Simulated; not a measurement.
**Response of YN to small distortions**

```
Y N
1.0
     0.00000    2.44836    2.44836
     2.44836    0.00000    2.44836
     2.44836    2.44836    0.00000
Y N
1 1
Direct
  0.00000 0.00000 0.00000
  0.50000 0.50000 0.50000
```

Atom numbers follow the list: Y1, N2.

Structure from Materials Project entry mp-2114 (possibly hypothetical), not relaxed further.

Theory: DFT, r2SCAN, all-electron LAPW, scalar-relativistic.

Numerical set-up: a Γ-centred 13×13×13 k mesh, Fermi–Dirac smearing of 0.08 eV, basis error target 0.25 meV/atom, no spin polarisation.

The unchanged cell is at -0.11 GPa, so energy changes include a term −P ΔV where the volume moves.

Semilocal functionals give too small gaps.

x, y and z are the Cartesian axes of the cell as listed; fractional coordinates follow a strain, and an engineering shear is twice the off-diagonal strain component.

(1) One change gave: energy change +28 meV/atom; stress change (xx, yy, zz, yz, xz, xy) 0.03, 0.03, 0.03, 4.80, 4.80, 4.80 GPa, compression positive; gap on the k mesh 0.61 → 0.41 eV. Which change was it?
A. equal xy, yz and zx engineering shear strains of +1 %
B. equal xy, yz and zx engineering shear strains of -4 %
C. atom 1 (Y) moved by (0.0462, 0.0462, 0.0462) Å

## Answers

(1) B. For equal xy, yz and zx engineering shear strains of +1 %: energy change +2 meV/atom; stress change (xx, yy, zz, yz, xz, xy) 0.00, 0.00, 0.00, -1.34, -1.34, -1.34 GPa, compression positive; gap on the k mesh 0.61 → 0.59 eV. For atom 1 (Y) moved by (0.0462, 0.0462, 0.0462) Å: energy change +3 meV/atom; stress change (xx, yy, zz, yz, xz, xy) 0.21, 0.21, 0.21, -0.05, -0.05, -0.05 GPa, compression positive; change of the force on Y1 (-0.090, -0.090, -0.090) eV/Å; gap on the k mesh 0.61 → 0.80 eV.

Timing: 4 timed runs behind this (inputs of 2 atoms) needed 42 to 62 s of wall time each, on one thread of Arm Neoverse V1 (where recorded). Some hosts were shared with other jobs. The program was a development build.
